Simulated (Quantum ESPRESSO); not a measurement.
Ac under changes of volume

One of the cells (38.201 Å³/atom); the others are scaled copies at fixed shape and fractional positions:

```
Ac
1.0
     0.00000    2.67309    2.67309
     2.67309    0.00000    2.67309
     2.67309    2.67309    0.00000
Ac
1
Direct
  0.00000 0.00000 0.00000
```

| Quantity | Value |
| --- | --- |
| Program | Quantum ESPRESSO 7.5 |
| Functional | PBE |
| Potentials or basis | SSSP 1.3 efficiency PBE |
| Cutoff | 748 eV |
| Density cutoff | 5987 eV |
| k mesh | 9 × 9 × 9 |
| Occupations | fermi-dirac, width 0.05 eV |
| Spin | no spin polarisation |

```tsv
volume (Å³/atom)	energy over the lowest point (meV/atom)	pressure (GPa)
35.953	137.81	8.0
36.702	?	?
37.451	71.21	6.3
38.201	44.11	5.5
38.950	20.51	4.8
39.699	0.00	4.1
```

Question: What does the run at 36.702 Å³/atom give?

Answer: Energy over the lowest point 102.30 meV/atom; pressure 7.1 GPa.

Worked out: A Birch-Murnaghan fit of order 3 (a polynomial in V^(-2/3)) to the other rows has no minimum within the range. It gives 102.26 meV/atom at 36.702 Å³/atom, against the run's 102.30, and -dE/dV = 7.1 GPa, against 7.1.

Energies are extrapolated to zero smearing.

Cost: 6 timed runs behind this (PBE single point) took 20 to 22 s of wall time each (median 21 s), on one thread of Arm Neoverse V2. Launch command: `OMP_NUM_THREADS=1 pw.x -in pw.in > pw.out`. The hosts were shared with other jobs.
